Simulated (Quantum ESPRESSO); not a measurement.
# CrClO (Pmmn) in Quantum ESPRESSO: further runs, part 2 of 2

Quantum ESPRESSO 7.5. The steps go on from the part before.

### Step 3. Single point, LDA, collinear spin, ferromagnetic start, 15.69 Å³/atom

pw.in

```
&CONTROL
  calculation = 'scf'
  prefix = 'pwscf'
  outdir = './tmp'
  pseudo_dir = './pseudo'
  tprnfor = .true.
  tstress = .true.
  disk_io = 'nowf'
/
&SYSTEM
  ibrav = 0
  nat = 6
  ntyp = 3
  ecutwfc = 45
  ecutrho = 360
  nbnd = 40
  occupations = 'smearing'
  smearing = 'fd'
  degauss = 0.00367493
  nspin = 2
  starting_magnetization(1) = 0.2143
  starting_magnetization(2) = 0
  starting_magnetization(3) = 0
/
&ELECTRONS
  conv_thr = 1.2d-09
  electron_maxstep = 120
  mixing_beta = 0.3
/
ATOMIC_SPECIES
Cr    51.9961 cr_lda_v1.5.uspp.F.UPF
Cl    35.4500 cl_lda_v1.4.uspp.F.UPF
O     15.9990 o_lda_v1.2.uspp.F.UPF
CELL_PARAMETERS angstrom
   3.1469612048    0.0000000000    0.0000000000
   0.0000000000    3.8143033160    0.0000000000
   0.0000000000    0.0000000000    7.8449815831
ATOMIC_POSITIONS crystal
Cr     0.5000000000    0.5000000000    0.8939596800
Cr     0.0000000000    0.0000000000    0.1060403200
Cl     0.5000000000    0.0000000000    0.3185780600
Cl     0.0000000000    0.5000000000    0.6814219400
O      0.0000000000    0.5000000000    0.0521821000
O      0.5000000000    0.0000000000    0.9478179000
K_POINTS automatic
6 5 3 0 0 0
```

Potentials or basis: GBRV 1.5 LDA.

On the command line:

```
> OMP_NUM_THREADS=1 mpirun -n 2 pw.x -nk 2 -in pw.in > pw.out
```

Run time: 60 s. Hardware: 2 MPI ranks of Arm Neoverse V2, shared host; peak memory 0.52 GiB.

It converged, with:

```
Free energy                                           : -6564.6218 eV
Pressure                                              : -1.8 GPa
Largest force                                         : 0.072 eV/Å
Band gap on the k mesh                                : 0.44 eV, indirect (least direct gap 0.53 eV)
Net moment                                            : 6.00 μB per cell
Absolute moment                                       : 6.11 μB per cell
Site moments                                          : Cr +2.36; Cl +0.03; O +0.02 μB
Valence electrons inside the program's atomic spheres : Cr 10.85; Cl 4.94; O 5.40
```

Caveat: an odd mesh through Γ misses points on the zone boundary, where band edges often lie; only a ferromagnetic start was run, and an antiferromagnetic order may lie lower in energy.

### Step 4. Single point, LDA, collinear spin, ferromagnetic start, 16.02 Å³/atom

Edit pw.in of step 3 so:

```diff
@@ -34,5 +34,5 @@
 CELL_PARAMETERS angstrom
-   3.1469612048    0.0000000000    0.0000000000
-   0.0000000000    3.8143033160    0.0000000000
-   0.0000000000    0.0000000000    7.8449815831
+   3.1686650714    0.0000000000    0.0000000000
+   0.0000000000    3.8406096873    0.0000000000
+   0.0000000000    0.0000000000    7.8990866141
 ATOMIC_POSITIONS crystal
```

On the command line:

```
> OMP_NUM_THREADS=1 mpirun -n 2 pw.x -nk 2 -in pw.in > pw.out
```

Wall time 67 s (2 MPI ranks of Arm Neoverse V2, shared host); peak memory 0.52 GiB.

Results (log left out):

```yaml
Free_energy: -6564.5857 eV
Pressure: -4.2 GPa
Largest_force: 0.243 eV/Å
Band_gap_on_the_k_mesh: 0.42 eV, indirect (least direct gap 0.57 eV)
Net_moment: 6.00 μB per cell
Absolute_moment: 6.13 μB per cell
Site_moments: Cr +2.38; Cl +0.02; O +0.01 μB
Valence_electrons_inside_the_program's_atomic_spheres: Cr 10.88; Cl 4.98; O 5.42
```

Caveat: an odd mesh through Γ misses points on the zone boundary, where band edges often lie; only a ferromagnetic start was run, and an antiferromagnetic order may lie lower in energy.

### Step 5. Single point, LDA, collinear spin, ferromagnetic start, 16.35 Å³/atom

Edit pw.in of step 4 so:

```diff
@@ -34,5 +34,5 @@
 CELL_PARAMETERS angstrom
-   3.1686650714    0.0000000000    0.0000000000
-   0.0000000000    3.8406096873    0.0000000000
-   0.0000000000    0.0000000000    7.8990866141
+   3.1900756200    0.0000000000    0.0000000000
+   0.0000000000    3.8665605400    0.0000000000
+   0.0000000000    0.0000000000    7.9524604400
 ATOMIC_POSITIONS crystal
```

On the command line:

```
> OMP_NUM_THREADS=1 mpirun -n 2 pw.x -nk 2 -in pw.in > pw.out
```

It took 69 s on 2 MPI ranks of Arm Neoverse V2, shared host; peak memory 0.52 GiB.

Results (log left out):

* Free energy: -6564.5216 eV
* Pressure: -6.4 GPa
* Largest force: 0.440 eV/Å
* Band gap on the k mesh: 0.39 eV, indirect (least direct gap 0.53 eV)
* Net moment: 6.00 μB per cell
* Absolute moment: 6.16 μB per cell
* Site moments: Cr +2.40; Cl +0.02; O +0.01 μB
* Valence electrons inside the program's atomic spheres: Cr 10.91; Cl 5.01; O 5.44

Caveat: an odd mesh through Γ misses points on the zone boundary, where band edges often lie; only a ferromagnetic start was run, and an antiferromagnetic order may lie lower in energy.

### Step 6. Single point, LDA, collinear spin, ferromagnetic start, 16.68 Å³/atom

Edit pw.in of step 5 so:

```diff
@@ -34,5 +34,5 @@
 CELL_PARAMETERS angstrom
-   3.1900756200    0.0000000000    0.0000000000
-   0.0000000000    3.8665605400    0.0000000000
-   0.0000000000    0.0000000000    7.9524604400
+   3.2112025643    0.0000000000    0.0000000000
+   0.0000000000    3.8921676475    0.0000000000
+   0.0000000000    0.0000000000    8.0051272758
 ATOMIC_POSITIONS crystal
```

Potentials or basis: GBRV 1.5 LDA.

On the command line:

```
> OMP_NUM_THREADS=1 mpirun -n 2 pw.x -nk 2 -in pw.in > pw.out
```

It took 75 s on 2 MPI ranks of Arm Neoverse V2, shared host; peak memory 0.54 GiB.

Results (log left out):

```
Free energy                                           : -6564.4327 eV
Pressure                                              : -8.3 GPa
Largest force                                         : 0.622 eV/Å
Band gap on the k mesh                                : 0.37 eV, indirect (least direct gap 0.49 eV)
Net moment                                            : 6.00 μB per cell
Absolute moment                                       : 6.18 μB per cell
Site moments                                          : Cr +2.42; Cl +0.01; O -0.00 μB
Valence electrons inside the program's atomic spheres : Cr 10.93; Cl 5.05; O 5.46
```

Caveat: an odd mesh through Γ misses points on the zone boundary, where band edges often lie; only a ferromagnetic start was run, and an antiferromagnetic order may lie lower in energy.

### Step 7. Single point, LDA, collinear spin, ferromagnetic start, 17.00 Å³/atom

Edit pw.in of step 6 so:

```diff
@@ -34,5 +34,5 @@
 CELL_PARAMETERS angstrom
-   3.2112025643    0.0000000000    0.0000000000
-   0.0000000000    3.8921676475    0.0000000000
-   0.0000000000    0.0000000000    8.0051272758
+   3.2320551133    0.0000000000    0.0000000000
+   0.0000000000    3.9174421715    0.0000000000
+   0.0000000000    0.0000000000    8.0571100783
 ATOMIC_POSITIONS crystal
```

On the command line:

```
> OMP_NUM_THREADS=1 mpirun -n 2 pw.x -nk 2 -in pw.in > pw.out
```

Wall time 77 s (2 MPI ranks of Arm Neoverse V2, shared host); peak memory 0.54 GiB.

Results (log left out):

* Free energy: -6564.3216 eV
* Pressure: -10.0 GPa
* Largest force: 0.789 eV/Å
* Band gap on the k mesh: 0.34 eV, indirect (least direct gap 0.46 eV)
* Net moment: 6.00 μB per cell
* Absolute moment: 6.21 μB per cell
* Site moments: Cr +2.44; Cl +0.01; O -0.01 μB
* Valence electrons inside the program's atomic spheres: Cr 10.96; Cl 5.09; O 5.47

Caveat: an odd mesh through Γ misses points on the zone boundary, where band edges often lie; only a ferromagnetic start was run, and an antiferromagnetic order may lie lower in energy.

### Step 8. Single point, LDA, collinear spin, ferromagnetic start, 17.33 Å³/atom

Edit pw.in of step 7 so:

```diff
@@ -34,5 +34,5 @@
 CELL_PARAMETERS angstrom
-   3.2320551133    0.0000000000    0.0000000000
-   0.0000000000    3.9174421715    0.0000000000
-   0.0000000000    0.0000000000    8.0571100783
+   3.2526420066    0.0000000000    0.0000000000
+   0.0000000000    3.9423947053    0.0000000000
+   0.0000000000    0.0000000000    8.1084306344
 ATOMIC_POSITIONS crystal
```

On the command line:

```
> OMP_NUM_THREADS=1 mpirun -n 2 pw.x -nk 2 -in pw.in > pw.out
```

It took 74 s on 2 MPI ranks of Arm Neoverse V2, shared host; peak memory 0.56 GiB.

It converged, with:

- Free energy: -6564.1909 eV
- Pressure: -11.5 GPa
- Largest force: 0.943 eV/Å
- Band gap on the k mesh: 0.32 eV, indirect (least direct gap 0.43 eV)
- Net moment: 6.00 μB per cell
- Absolute moment: 6.25 μB per cell
- Site moments: Cr +2.46; Cl +0.00; O -0.02 μB
- Valence electrons inside the program's atomic spheres: Cr 10.98; Cl 5.12; O 5.49

Caveat: an odd mesh through Γ misses points on the zone boundary, where band edges often lie; only a ferromagnetic start was run, and an antiferromagnetic order may lie lower in energy.

### Step 9. Equation of state, LDA, collinear spin, ferromagnetic start

Potentials or basis: GBRV 1.5 LDA.

No new run: the results of the series are fitted here.

Results:

| Property | Result |
| --- | --- |
| Equilibrium volume | 15.48 Å³/atom |
| Bulk modulus at fixed shape and positions | 131 GPa |
| Pressure derivative of the bulk modulus | 4.5 |

Energy against volume, from the lowest point:
| volume (Å³/atom) | energy (meV/atom) |
| --- | --- |
| 15.368 | 0.00 |
| 15.694 | 0.80 |
| 16.021 | 6.83 |
| 16.348 | 17.50 |
| 16.675 | 32.32 |
| 17.002 | 50.83 |
| 17.329 | 72.62 |

Caveat: the cell was scaled at fixed shape and fractional positions, which overstates the stiffness of a crystal with free parameters, most of all of layers and chains.
